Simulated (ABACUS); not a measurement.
**Ac in ABACUS: convergence with k mesh**

Input of the first run (k mesh 1 × 1 × 1); the others differ in this setting and in those tied to it:

File INPUT:

```
INPUT_PARAMETERS
suffix              Ac
calculation         scf
basis_type          lcao
pseudo_dir          ./
orbital_dir         ./
symmetry            1
dft_functional      pbesol
ecutwfc             100
pseudo_rcut         7
nspin               1
nbands              15
ks_solver           genelpa
smearing_method     mv
smearing_sigma      0.00734986
scf_thr             1e-07
scf_nmax            100
mixing_type         broyden
mixing_beta         0.7
cal_force           1
cal_stress          1
out_mul             1
```

File STRU:

```
ATOMIC_SPECIES
Ac 227.0277 Ac.upf

NUMERICAL_ORBITAL
Ac_confined-atom_8au_3s2p3d1f.orb

LATTICE_CONSTANT
1.8897261246

LATTICE_VECTORS
-0.0081250000 2.6028010000 2.6881350000
2.7090410000 -0.0478970000 2.7279070000
2.6269320000 2.5604640000 0.0342120000

ATOMIC_POSITIONS
Direct

Ac
0.0
1
0.0400620000 -0.0564650000 0.0776800000 1 1 1
```

The input KPT:

```
K_POINTS
0
Gamma
1 1 1 0 0 0
```

Potentials or basis: PseudoDojo NC SR 0.4.1 PBE standard, unnamed-code NC actinides, DZP LCAO (the cutoffs set its grid).

The run is started by

```sh
$ OMP_NUM_THREADS=1 mpirun -np 4 abacus > log
```

The cell isn't the ideal one: cell strained at random.

Hardware: 4 MPI ranks on Intel(R) Xeon(R) Platinum 8175M CPU @ 2.50GHz (Skylake/Cascade Lake), on a shared host.

```tsv
k mesh	energy less the tightest run, at zero smearing (meV/atom)	pressure (GPa)	SCF cycles	CPU time (s)
1 × 1 × 1	2131.57	77.87	9	56
2 × 2 × 2	-2389.48	-7.75	9	55
3 × 3 × 3	-344.91	0.51	7	49
4 × 4 × 4	117.72	4.94	7	52
5 × 5 × 5	125.77	5.50	8	61
6 × 6 × 6	-7.14	5.55	7	59
7 × 7 × 7	-53.92	4.20	7	63
9 × 9 × 9	-2.71	4.63	7	71
10 × 10 × 10	0.00	4.86	7	73
```

Not settled before the last step: the energy (to 1 meV/atom), the pressure (to 0.1 GPa). Meshes of other sizes hit other points, so gaps and Fermi surfaces needn't settle smoothly. The tightest run that finished is the yardstick and may itself not be fully converged.

Caveat, for the tightest run too: the atomic orbitals were generated for these runs and aren't a published set; the potentials were made for another functional, which shifts forces and pressure; spin-orbit coupling is left out, which moves the levels of the heavy elements; the basis of atomic orbitals isn't converged, which shifts pressures, moduli and gaps.
